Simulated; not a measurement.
**Al2Ru: a line through a two-coordinate scan**

How does the energy of Al2Ru (I4/mmm, No. 139; 9 atoms in the cell) vary with slide along a2, at slide along a1 = 0.083?

Method: DFT LDA, scalar-relativistic, plane waves, PAW.

4 further runs of the same task are left out: 1 that didn't finish, 3 set aside as unsound or not needed.

### 1 The system as given

Symmetry: I4/mmm, No. 139, tetragonal system. The conventional cell has a = 3.099 Å, b = 3.099 Å, c = 8.351 Å, α = 90.00°, β = 90.00°, γ = 90.00°. Al (site symmetry 4mm) has 5 Ru at 2.56 to 2.85 Å and 5 Al at 2.66 to 2.67 Å as nearest neighbours. Ru (site symmetry 4/mmm) is surrounded by 10 Al at 2.56 to 2.85 Å.

Structure file:

```cif
data_structure
_symmetry_space_group_name_H-M 'P 1'
_symmetry_Int_Tables_number 1
_cell_length_a 4.7154
_cell_length_b 4.7154
_cell_length_c 4.7154
_cell_angle_alpha 141.633
_cell_angle_beta 141.633
_cell_angle_gamma 55.382
_cell_volume 40.10
loop_
_atom_site_label
_atom_site_type_symbol
_atom_site_fract_x
_atom_site_fract_y
_atom_site_fract_z
_atom_site_occupancy
Al1 Al 0.65909 0.65909 0.00000 1
Al2 Al 0.34091 0.34091 0.00000 1
Ru1 Ru 0.00000 0.00000 0.00000 1
```

It goes back to an entry of the Materials Project, which need not be the stable form.

It is the result of an earlier relaxation at this level (volume 13.37 Å³/atom; gap on the mesh: none (metal)).

### 2 What is varied

Gamma surface: rigid slide across a plane, one fault a cell; the plane is (0 0 1) of the conventional cell, and the faces at the cut hold Al and Al.

- slide along a1: 12 values from 0.000 to 0.917, periodic
- slide along a2: 12 values from 0.000 to 0.917, periodic

Nothing else is relaxed (rigid halves, spacing across the cut fixed). Energies count from the perfect crystal. Points are written as (first, second).

The two vectors of the plane (Å): (-3.099, 0.000, 0.000); (0.000, -3.099, 0.000).

### 3 Grid point (1/12, 1/12) of the map's two axes

input.yaml reads:

```yaml
crystal:
  lattice:
    - [-3.0989204128, 0.0, 0.0]
    - [0.0, -3.0989204128, 0.0]
    - [1.2912168387, 1.2912168387, 12.5259440023]
  atoms:
    - { symbol: Al, position: [0.8358600254, 0.8358600254, 0.6060240611] }
    - { symbol: Al, position: [0.1969711366, 0.1969711366, 0.2726907277] }
    - { symbol: Al, position: [0.4747489143, 0.4747489143, 0.9393573944] }
    - { symbol: Al, position: [0.7474788634, 0.7474788634, 0.3939092723] }
    - { symbol: Al, position: [0.1085899746, 0.1085899746, 0.0605759389] }
    - { symbol: Al, position: [0.3863677523, 0.3863677523, 0.7272426056] }
    - { symbol: Ru, position: [-0.0694416667, -0.0694416667, 0.8333] }
    - { symbol: Ru, position: [0.2916694444, 0.2916694444, 0.4999666667] }
    - { symbol: Ru, position: [0.6527805556, 0.6527805556, 0.1666333333] }
basis:
  ecutwfc: 420
kpoints:
  mp_grid: { grid: [13, 13, 3] }
hamiltonian:
  xc: lda
  pseudopotentials: { kind: paw, paw: { folder: soft_1 } }
scf:
  occupations: { method: gaussian, width: 0.15 }
output:
  forces: true
  stress: true
  eigenvalues: true
```

The run is started by

```sh
> dft run input.yaml --threads 4 --pin off --max-ram 8192MiB --backend cpu --events-out ev --progress --plain --runs-dir out
```

Standard output, cut to the lines that bear on the results:

```text
Warning: <dir> the record states the generating functional pbe (its physics header spells it `PBE`), which answers neither for hamiltonian.xc's functional nor for the lda family's — results may be inconsistent (PPs are generated against a specific XC)
[...]
Warning: RAYON_NUM_THREADS=4 ignored (pool sized by the plan → 4); use --threads N
[...]
Pseudopotentials: kind: paw
Pseudopotential: Al, paw, valence charge 3, recommended cutoff 420 eV (normal), <dir>
Pseudopotential: Ru, paw, valence charge 16, recommended cutoff 420 eV (normal), <dir>
Functional definition: SPW92
[...]
Crystal: 9 atoms, lattice volume = 120.290 Å³
Basis set: ecut = 420 eV, 2373 PW (Γ)
Bands: 42, of which v1, the nominal top of the filled ones, is band 33 counted from 1 (32 counted from 0)
Symmetry: 4 space group operations
Space group: C2/m (ITA 12), of the structure as read, at distance tolerance 4.9e-5 Å
k-points: 140 of 507
[...]
SCF iter   1: F=—  HF=-20363.365321 eV  |F-HF|=—  |Δ(HF+E_count)|=         —  Δρ=1.26e-1  dr2=2.57e1  ethr=3.10e-3  ⟨swp⟩=7.4  Hψ=24597  notcnv=0
[...]
SCF iter   8: F=-20357.988854 eV  HF=-20357.988854 eV  |F-HF|=1.35e-8  |Δ(HF+E_count)|=   1.58e-8  Δρ=3.52e-6  dr2=1.71e-8  ethr=1.52e-10  ⟨swp⟩=11.3  Hψ=24471  notcnv=0
[...]
SCF converged after 8 iterations
Free energy (F): -20357.988854 eV
[...]
E sigma→0 (E₀):  -20357.983102 eV
Entropy (-TS):   -0.011504 eV (-1.278 meV/atom)
Fermi energy:    14.199057 eV
[...]
--- Forces (eV/Å), atoms counted from 1 ---
  atom   1  Al     0.01386470     0.01386470     0.00389594
  atom   2  Al     0.02065299     0.02065299    -0.02971357
  atom   3  Al    -1.06679572    -1.06679572    -0.65268215
  atom   4  Al    -0.01386470    -0.01386470    -0.00389594
  atom   5  Al     1.06679572     1.06679572     0.65268215
  atom   6  Al    -0.02065299    -0.02065299     0.02971357
  atom   7  Ru    -0.34052622    -0.34052622    -0.08984542
  atom   8  Ru     0.00000000    -0.00000000     0.00000000
[...]
--- Stress (GPa, compression-positive) ---
        0.421200       0.425821       3.825403
        0.425821       0.421200       3.825403
        3.825403       3.825403       1.424516
  P = ⅓ Tr σ = 0.7556 GPa (7.556 kbar)
--- Band table (eV; the first three rows and the last of 140) ---
[...]
```

Run time: 10 s. Hardware: 4 threads of AMD EPYC 7R43 (Zen 3), shared host; peak memory 0.82 GiB.

On the map this point reads 0.6 J/m².

### 4 Point (1/12, 2/12) of the map's two axes

input.yaml reads:

```yaml
crystal:
  lattice:
    - [-3.0989204128, 0.0, 0.0]
    - [0.0, -3.0989204128, 0.0]
    - [1.2912168387, 1.0329734709, 12.5259440023]
  atoms:
    - { symbol: Al, position: [0.8358600254, 0.7853580204, 0.6060240611] }
    - { symbol: Al, position: [0.1969711366, 0.1742469092, 0.2726907277] }
    - { symbol: Al, position: [0.4747489143, 0.3964691315, 0.9393573944] }
    - { symbol: Al, position: [0.7474788634, 0.7146530908, 0.3939092723] }
    - { symbol: Al, position: [0.1085899746, 0.1035419796, 0.0605759389] }
    - { symbol: Al, position: [0.3863677523, 0.3257642019, 0.7272426056] }
    - { symbol: Ru, position: [-0.0694416667, -0.1388833333, 0.8333] }
    - { symbol: Ru, position: [0.2916694444, 0.2500055556, 0.4999666667] }
    - { symbol: Ru, position: [0.6527805556, 0.6388944444, 0.1666333333] }
basis:
  ecutwfc: 420
kpoints:
  mp_grid: { grid: [13, 13, 3] }
hamiltonian:
  xc: lda
  pseudopotentials: { kind: paw, paw: { folder: soft_1 } }
scf:
  occupations: { method: gaussian, width: 0.15 }
output:
  forces: true
  stress: true
  eigenvalues: true
```

The run is started by

```sh
> dft run input.yaml --threads 4 --pin off --max-ram 8192MiB --backend cpu --events-out ev --progress --plain --runs-dir out
```

Standard output, cut to the lines that bear on the results:

```text
Warning: <dir> the record states the generating functional pbe (its physics header spells it `PBE`), which answers neither for hamiltonian.xc's functional nor for the lda family's — results may be inconsistent (PPs are generated against a specific XC)
[...]
Warning: RAYON_NUM_THREADS=4 ignored (pool sized by the plan → 4); use --threads N
[...]
[... 4 set-up lines as earlier in the session ...]
[...]
Crystal: 9 atoms, lattice volume = 120.290 Å³
Basis set: ecut = 420 eV, 2367 PW (Γ)
Bands: 42, of which v1, the nominal top of the filled ones, is band 33 counted from 1 (32 counted from 0)
Symmetry: 2 space group operations
Space group: P-1 (ITA 2), of the structure as read, at distance tolerance 4.9e-5 Å
k-points: 254 of 507
[...]
SCF iter   1: F=—  HF=-20362.858581 eV  |F-HF|=—  |Δ(HF+E_count)|=         —  Δρ=1.26e-1  dr2=2.58e1  ethr=3.10e-3  ⟨swp⟩=7.3  Hψ=44836  notcnv=0
[...]
SCF iter   8: F=-20357.471227 eV  HF=-20357.471227 eV  |F-HF|=1.41e-8  |Δ(HF+E_count)|=   4.24e-8  Δρ=3.65e-6  dr2=1.91e-8  ethr=1.52e-10  ⟨swp⟩=11.3  Hψ=45610  notcnv=0
[...]
SCF converged after 8 iterations
Free energy (F): -20357.471227 eV
[...]
E sigma→0 (E₀):  -20357.463596 eV
Entropy (-TS):   -0.015262 eV (-1.696 meV/atom)
Fermi energy:    14.223791 eV
[...]
--- Forces (eV/Å), atoms counted from 1 ---
  atom   1  Al     0.01427340     0.02583248     0.01374024
  atom   2  Al     0.02411671     0.03750517    -0.06400424
  atom   3  Al    -1.48856674    -1.94492837    -1.65742750
  atom   4  Al    -0.01427340    -0.02583248    -0.01374024
  atom   5  Al     1.48856674     1.94492837     1.65742750
  atom   6  Al    -0.02411671    -0.03750517     0.06400424
  atom   7  Ru    -0.29132769    -0.61328222    -0.20924100
  atom   8  Ru     0.00000000     0.00000000     0.00000000
[...]
--- Stress (GPa, compression-positive) ---
        2.013431       0.783728       4.432752
        0.783728       0.030372       6.887154
        4.432752       6.887155       3.604399
  P = ⅓ Tr σ = 1.8827 GPa (18.827 kbar)
--- Band table (eV; the first three rows and the last of 254) ---
[...]
```

Wall time 19 s (4 threads of AMD EPYC 7R43 (Zen 3), shared host); peak memory 1.1 GiB.

That is 1.4 J/m² from the zero.

### 5 The run at (1/12, 3/12) of the map's two axes

input.yaml reads:

```yaml
crystal:
  lattice:
    - [-3.0989204128, 0.0, 0.0]
    - [0.0, -3.0989204128, 0.0]
    - [1.2912168387, 0.7747301032, 12.5259440023]
  atoms:
    - { symbol: Al, position: [0.8358600254, 0.7348560153, 0.6060240611] }
    - { symbol: Al, position: [0.1969711366, 0.1515226819, 0.2726907277] }
    - { symbol: Al, position: [0.4747489143, 0.3181893486, 0.9393573944] }
    - { symbol: Al, position: [0.7474788634, 0.6818273181, 0.3939092723] }
    - { symbol: Al, position: [0.1085899746, 0.0984939847, 0.0605759389] }
    - { symbol: Al, position: [0.3863677523, 0.2651606514, 0.7272426056] }
    - { symbol: Ru, position: [-0.0694416667, -0.208325, 0.8333] }
    - { symbol: Ru, position: [0.2916694444, 0.2083416667, 0.4999666667] }
    - { symbol: Ru, position: [0.6527805556, 0.6250083333, 0.1666333333] }
basis:
  ecutwfc: 420
kpoints:
  mp_grid: { grid: [13, 13, 3] }
hamiltonian:
  xc: lda
  pseudopotentials: { kind: paw, paw: { folder: soft_1 } }
scf:
  occupations: { method: gaussian, width: 0.15 }
output:
  forces: true
  stress: true
  eigenvalues: true
```

The run is started by

```sh
> dft run input.yaml --threads 4 --pin off --max-ram 8192MiB --backend cpu --events-out ev --progress --plain --runs-dir out
```

Standard output, cut to the lines that bear on the results:

```text
Warning: <dir> the record states the generating functional pbe (its physics header spells it `PBE`), which answers neither for hamiltonian.xc's functional nor for the lda family's — results may be inconsistent (PPs are generated against a specific XC)
[...]
Warning: RAYON_NUM_THREADS=4 ignored (pool sized by the plan → 4); use --threads N
[...]
[... 4 set-up lines as earlier in the session ...]
[...]
Crystal: 9 atoms, lattice volume = 120.290 Å³
Basis set: ecut = 420 eV, 2365 PW (Γ)
Bands: 42, of which v1, the nominal top of the filled ones, is band 33 counted from 1 (32 counted from 0)
[... 2 set-up lines as earlier in the session ...]
k-points: 254 of 507
[...]
SCF iter   1: F=—  HF=-20362.115310 eV  |F-HF|=—  |Δ(HF+E_count)|=         —  Δρ=1.26e-1  dr2=2.61e1  ethr=3.10e-3  ⟨swp⟩=7.3  Hψ=45374  notcnv=0
[...]
SCF iter   9: F=-20356.721536 eV  HF=-20356.721536 eV  |F-HF|=1.22e-8  |Δ(HF+E_count)|=   1.33e-7  Δρ=4.04e-6  dr2=1.67e-8  ethr=1.52e-10  ⟨swp⟩=10.4  Hψ=46445  notcnv=0
[...]
SCF converged after 9 iterations
Free energy (F): -20356.721536 eV
[...]
E sigma→0 (E₀):  -20356.711436 eV
Entropy (-TS):   -0.020201 eV (-2.245 meV/atom)
Fermi energy:    14.253010 eV
[...]
--- Forces (eV/Å), atoms counted from 1 ---
  atom   1  Al     0.01408513     0.03271650     0.02759535
  atom   2  Al     0.02749885     0.04612171    -0.11018977
  atom   3  Al    -2.13619702    -2.41123138    -3.13445173
  atom   4  Al    -0.01408513    -0.03271650    -0.02759535
  atom   5  Al     2.13619702     2.41123138     3.13445173
  atom   6  Al    -0.02749885    -0.04612171     0.11018977
  atom   7  Ru    -0.21607175    -0.76496534    -0.37044100
  atom   8  Ru     0.00000000     0.00000000     0.00000000
[...]
--- Stress (GPa, compression-positive) ---
        4.386819       0.978898       5.362484
        0.978898      -0.696953       8.506906
        5.362484       8.506906       6.733739
  P = ⅓ Tr σ = 3.4745 GPa (34.745 kbar)
--- Band table (eV; the first three rows and the last of 254) ---
[...]
```

Run time: 20 s. Hardware: 4 threads of AMD EPYC 7R43 (Zen 3), shared host; peak memory 1.1 GiB.

That is 2.7 J/m² from the zero.

### 6 Grid point (1/12, 5/12) of the map's two axes

input.yaml reads:

```yaml
crystal:
  lattice:
    - [-3.0989204128, 0.0, 0.0]
    - [0.0, -3.0989204128, 0.0]
    - [1.2912168387, 0.2582433677, 12.5259440023]
  atoms:
    - { symbol: Al, position: [0.8358600254, 0.6338520051, 0.6060240611] }
    - { symbol: Al, position: [0.1969711366, 0.1060742273, 0.2726907277] }
    - { symbol: Al, position: [0.4747489143, 0.1616297829, 0.9393573944] }
    - { symbol: Al, position: [0.7474788634, 0.6161757727, 0.3939092723] }
    - { symbol: Al, position: [0.1085899746, 0.0883979949, 0.0605759389] }
    - { symbol: Al, position: [0.3863677523, 0.1439535505, 0.7272426056] }
    - { symbol: Ru, position: [-0.0694416667, -0.3472083333, 0.8333] }
    - { symbol: Ru, position: [0.2916694444, 0.1250138889, 0.4999666667] }
    - { symbol: Ru, position: [0.6527805556, 0.5972361111, 0.1666333333] }
basis:
  ecutwfc: 420
kpoints:
  mp_grid: { grid: [13, 13, 3] }
hamiltonian:
  xc: lda
  pseudopotentials: { kind: paw, paw: { folder: soft_1 } }
scf:
  occupations: { method: gaussian, width: 0.15 }
output:
  forces: true
  stress: true
  eigenvalues: true
```

The run is started by

```sh
> dft run input.yaml --threads 4 --pin off --max-ram 8192MiB --backend cpu --events-out ev --progress --plain --runs-dir out
```

Standard output, cut to the lines that bear on the results:

```text
Warning: <dir> the record states the generating functional pbe (its physics header spells it `PBE`), which answers neither for hamiltonian.xc's functional nor for the lda family's — results may be inconsistent (PPs are generated against a specific XC)
[...]
Warning: RAYON_NUM_THREADS=4 ignored (pool sized by the plan → 4); use --threads N
[...]
[... 4 set-up lines as earlier in the session ...]
[...]
Crystal: 9 atoms, lattice volume = 120.290 Å³
Basis set: ecut = 420 eV, 2367 PW (Γ)
Bands: 42, of which v1, the nominal top of the filled ones, is band 33 counted from 1 (32 counted from 0)
[... 2 set-up lines as earlier in the session ...]
k-points: 254 of 507
[...]
SCF iter   1: F=—  HF=-20360.650660 eV  |F-HF|=—  |Δ(HF+E_count)|=         —  Δρ=1.26e-1  dr2=2.63e1  ethr=3.10e-3  ⟨swp⟩=7.4  Hψ=45973  notcnv=0
[...]
SCF iter   9: F=-20355.272337 eV  HF=-20355.272337 eV  |F-HF|=2.78e-8  |Δ(HF+E_count)|=   3.48e-7  Δρ=5.48e-6  dr2=3.78e-8  ethr=1.52e-10  ⟨swp⟩=10.5  Hψ=48046  notcnv=0
[...]
SCF converged after 9 iterations
Free energy (F): -20355.272337 eV
[...]
E sigma→0 (E₀):  -20355.256258 eV
Entropy (-TS):   -0.032157 eV (-3.573 meV/atom)
Fermi energy:    14.253735 eV
[...]
--- Forces (eV/Å), atoms counted from 1 ---
  atom   1  Al     0.00773910     0.02021667     0.06890184
  atom   2  Al     0.02268512     0.02711235    -0.22803623
  atom   3  Al    -3.49232994    -1.37029392    -6.01475877
  atom   4  Al    -0.00773910    -0.02021667    -0.06890184
  atom   5  Al     3.49232994     1.37029392     6.01475877
  atom   6  Al    -0.02268512    -0.02711235     0.22803623
  atom   7  Ru    -0.07812729    -0.46447335    -0.77170169
  atom   8  Ru     0.00000000     0.00000000     0.00000000
[...]
--- Stress (GPa, compression-positive) ---
        8.515207       0.596860       7.466415
        0.596860      -2.358878       4.922950
        7.466415       4.922950      13.158200
  P = ⅓ Tr σ = 6.4382 GPa (64.382 kbar)
--- Band table (eV; the first three rows and the last of 254) ---
[...]
```

Wall time 19 s (4 threads of AMD EPYC 7R43 (Zen 3), shared host); peak memory 1.1 GiB.

Energy on the map's scale: 5.1 J/m².

### 7 Point (1/12, 6/12) of the map's two axes

input.yaml reads:

```yaml
crystal:
  lattice:
    - [-3.0989204128, 0.0, 0.0]
    - [0.0, -3.0989204128, 0.0]
    - [1.2912168387, 0.0, 12.5259440023]
  atoms:
    - { symbol: Al, position: [0.8358600254, 0.58335, 0.6060240611] }
    - { symbol: Al, position: [0.1969711366, 0.08335, 0.2726907277] }
    - { symbol: Al, position: [0.4747489143, 0.08335, 0.9393573944] }
    - { symbol: Al, position: [0.7474788634, 0.58335, 0.3939092723] }
    - { symbol: Al, position: [0.1085899746, 0.08335, 0.0605759389] }
    - { symbol: Al, position: [0.3863677523, 0.08335, 0.7272426056] }
    - { symbol: Ru, position: [-0.0694416667, -0.41665, 0.8333] }
    - { symbol: Ru, position: [0.2916694444, 0.08335, 0.4999666667] }
    - { symbol: Ru, position: [0.6527805556, 0.58335, 0.1666333333] }
basis:
  ecutwfc: 420
kpoints:
  mp_grid: { grid: [13, 13, 3] }
hamiltonian:
  xc: lda
  pseudopotentials: { kind: paw, paw: { folder: soft_1 } }
scf:
  occupations: { method: gaussian, width: 0.15 }
output:
  forces: true
  stress: true
  eigenvalues: true
```

The run is started by

```sh
> dft run input.yaml --threads 4 --pin off --max-ram 8192MiB --backend cpu --events-out ev --progress --plain --runs-dir out
```

Standard output, cut to the lines that bear on the results:

```text
Warning: <dir> the record states the generating functional pbe (its physics header spells it `PBE`), which answers neither for hamiltonian.xc's functional nor for the lda family's — results may be inconsistent (PPs are generated against a specific XC)
[...]
Warning: RAYON_NUM_THREADS=4 ignored (pool sized by the plan → 4); use --threads N
[...]
[... 4 set-up lines as earlier in the session ...]
[...]
Crystal: 9 atoms, lattice volume = 120.290 Å³
Basis set: ecut = 420 eV, 2373 PW (Γ)
Bands: 42, of which v1, the nominal top of the filled ones, is band 33 counted from 1 (32 counted from 0)
[... 1 set-up line as earlier in the session ...]
Space group: P2/m (ITA 10), of the structure as read, at distance tolerance 4.9e-5 Å
k-points: 140 of 507
[...]
SCF iter   1: F=—  HF=-20360.406413 eV  |F-HF|=—  |Δ(HF+E_count)|=         —  Δρ=1.26e-1  dr2=2.64e1  ethr=3.10e-3  ⟨swp⟩=7.5  Hψ=25604  notcnv=0
[...]
SCF iter   9: F=-20355.030551 eV  HF=-20355.030551 eV  |F-HF|=3.00e-8  |Δ(HF+E_count)|=   3.80e-7  Δρ=5.33e-6  dr2=4.06e-8  ethr=1.52e-10  ⟨swp⟩=10.5  Hψ=26413  notcnv=0
[...]
SCF converged after 9 iterations
Free energy (F): -20355.030551 eV
[...]
E sigma→0 (E₀):  -20355.015801 eV
Entropy (-TS):   -0.029499 eV (-3.278 meV/atom)
Fermi energy:    14.237226 eV
[...]
--- Forces (eV/Å), atoms counted from 1 ---
  atom   1  Al     0.00589278    -0.00000000     0.08091359
  atom   2  Al     0.01866500     0.00000000    -0.26459056
  atom   3  Al    -3.73055294     0.00000000    -6.50972732
  atom   4  Al    -0.00589278     0.00000000    -0.08091359
  atom   5  Al     3.73055294    -0.00000000     6.50972732
  atom   6  Al    -0.01866500    -0.00000000     0.26459056
  atom   7  Ru    -0.05344919     0.00000000    -0.89762679
  atom   8  Ru     0.00000000     0.00000000     0.00000000
[...]
--- Stress (GPa, compression-positive) ---
        9.017699      -0.000000       7.841094
       -0.000000      -2.764361      -0.000000
        7.841094      -0.000000      14.492354
  P = ⅓ Tr σ = 6.9152 GPa (69.152 kbar)
--- Band table (eV; the first three rows and the last of 140) ---
[...]
```

Wall time 11 s (4 threads of AMD EPYC 7R43 (Zen 3), shared host); peak memory 0.82 GiB.

Energy on the map's scale: 5.5 J/m².

### 8 Results

```
slide along a2  step  energy (J/m²)  slope (J/m² per unit fraction)  pressure (GPa)  largest force on an atom (eV/Å)
         0.000     –           0.28                             0.0             0.3                              1.0
         0.083     3            0.6                             7.2             0.8                              1.6
         0.167     4            1.4                            13.1             1.9                              3.0
         0.250     5            2.7                            16.3             3.5                              4.5
         0.333     –            4.1                            15.4             5.2                              6.0
         0.417     6            5.1                             9.4             6.4                              7.1
         0.500     7            5.5                             0.0             6.9                              7.5
         0.583     –            5.1                            −9.4             6.4                              7.1
         0.667     –            4.1                           −15.4             5.2                              6.0
         0.750     –            2.7                           −16.3             3.5                              4.5
         0.833     –            1.4                           −13.1             1.9                              3.0
         0.917     –            0.6                            −7.2             0.8                              1.6
```

Energies count from the perfect crystal. Rows without a step come from runs not printed here or follow by symmetry. Slopes come from the forces (and the stress, where the cell changes), not from differences of energies.

**Reading.** The lowest point of the line is at 0.000, 0.28 J/m² from the zero. The highest point computed, at 0.500, lies 5.2 J/m² above the lowest. This is one cut through a surface in two coordinates; the map's lowest point lies off it. A rigid map gives upper bounds: relaxing the other coordinates can only lower a point.
